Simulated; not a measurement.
A (110) slab of TaRu (P4/mmm (No. 123)), 6 planes, outer planes TaRu (top) and TaRu (bottom), with 12 atoms (Ta6Ru6) in a surface cell of A = 14.483 Å², as cut from the bulk:

```xyz
12
Lattice="3.3872 0.0000 0.0000 0.0000 4.2758 0.0000 0.0000 0.0000 25.6895" Properties=species:S:1:pos:R:3 pbc="T T T"
Ta    1.6936    0.0000    7.5000
Ru    0.0000    2.1379    7.5000
Ta    1.6936    2.1379    9.6379
Ru    0.0000    0.0000    9.6379
Ta    1.6936    0.0000   11.7758
Ru    0.0000    2.1379   11.7758
Ta    1.6936    2.1379   13.9137
Ru    0.0000    0.0000   13.9137
Ta    1.6936    0.0000   16.0516
Ru    0.0000    2.1379   16.0516
Ta    1.6936    2.1379   18.1895
Ru    0.0000    0.0000   18.1895
```

Computed with DFT PBEsol, scalar-relativistic, plane waves, PAW. Settings: cutoff 420 eV, Γ-centred mesh 10×8×1 on the computed 12-atom cell, Gaussian smearing of 0.10 eV; no spin polarisation.

Against the same 12 atoms in the bulk, the slab as cut lies 5.186 eV higher and the relaxed slab 5.017 eV higher.

(1) Work out the surface energy before and after relaxation.

(2) What is the ideal work of this cut, per area?

## Answers

(1) The slab has two faces, so γ = (E_slab − N·E_bulk)/(2A), the mean of both. As cut: 5.186/(2 × 14.483) = 0.1790 eV/Å², and 1 eV/Å² = 16.02 J/m², so γ = 2.87 J/m². Relaxed: 5.017/(2 × 14.483) = 0.1732 eV/Å² = 2.77 J/m². Relaxation recovers 3 % of the cost of cutting.

(2) Griffith's ideal work is 2γ: 5.74 J/m² if the new faces stay rigid, 5.55 J/m² if they relax. One thickness was run, 6 planes, so γ can still shift with it.

Wall times, where recorded: PBEsol single point (2 runs, 2 to 12 atoms), 2.8 to 98 s each on 2 threads of Intel Xeon Platinum 8488C (Sapphire Rapids); PBEsol cell relaxation (2 atoms), 78 s on one thread of Arm Neoverse N1; PBEsol relaxation (12 atoms), 7.9 min on 2 threads of Intel Xeon Platinum 8488C (Sapphire Rapids). This isn't a like-for-like benchmark. The hosts were shared with other jobs. The program was a development build.
